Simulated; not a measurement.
# EuPtGe₃

Computed with an electronic-structure code (plane waves, PAW, 420 eV cutoff): PBE+U (U_eff = 6 eV on Eu 4f), scalar-relativistic, collinear spin, 8×8×8 k-mesh, Gaussian smearing of 0.05 eV. The datasets are the program's generated set soft_2.

```
CELL_PARAMETERS angstrom
-2.26403 2.26403 5.09217
2.26403 -2.26403 5.09217
2.26403 2.26403 -5.09217
ATOMIC_POSITIONS crystal
Eu 0.00010 0.00010 0.00000
Ge 0.40402 0.40402 0.00000
Ge 0.75715 0.25715 0.50000
Ge 0.25715 0.75715 0.50000
Pt 0.64735 0.64735 0.00000
```

The chain of runs began from a measured cell (COD), expanded in volume.

Magnetic state: ferromagnetic, site spin moments Eu 6.93 μB.

The cell is relaxed to zero pressure at this level.

The cell has space group I4mm (read at 0.01 Å). In it the stress is -0.01, -0.01, -0.01, 0.00, 0.00, 0.00 GPa and the largest force component 0.006 eV/Å. Each change below starts from this cell, without further relaxation. Stress is in GPa, positive in compression, in the order xx, yy, zz, yz, xz, xy; energies are counted from the cell above and are free energies with the smearing's entropy, which match forces and stress in a metal.

**Question.** What happens when atom 3 (Ge) is moved by 0.02 Å along x?

**Answer.** The energy changes by 1.8 meV per cell, and the force on it along the shift is -0.184 eV/Å (−F/u = 9.20 eV/Å²). Stress: 0.01, 0.00, 0.00, 0.00, -0.21, 0.00.
```
atom  Fx (eV/Å)     Fy      Fz
 Eu1      0.010  0.000   0.004
 Ge2      0.011  0.000   0.005
 Ge3     -0.184  0.000  -0.003
 Ge4      0.024  0.000  -0.006
 Pt5      0.139  0.000   0.000
```

Spin–orbit coupling, which matters for such heavy elements, is left out. The run wasn't fully tested for a lower electronic state. Site moments are of spin, integrated over atomic spheres. No antiparallel order was tried. The relaxed cell is 4 % larger in volume than the cell of this structure in the Crystallography Open Database (20.05 Å³/atom, 2006).

Time and hardware: of two timed runs behind this (inputs of 5 atoms), the shorter took 58 s of wall time and the longer 2.2 min, on 4 threads of Arm Neoverse V2. Of these: PBE+U single point, 58 s. Launch command: `dft run input.yaml --threads 4 --pin off --max-ram 7168MiB --backend cpu --events-out ev --progress --plain --runs-dir out`. The hosts were shared, and the program was a development build.
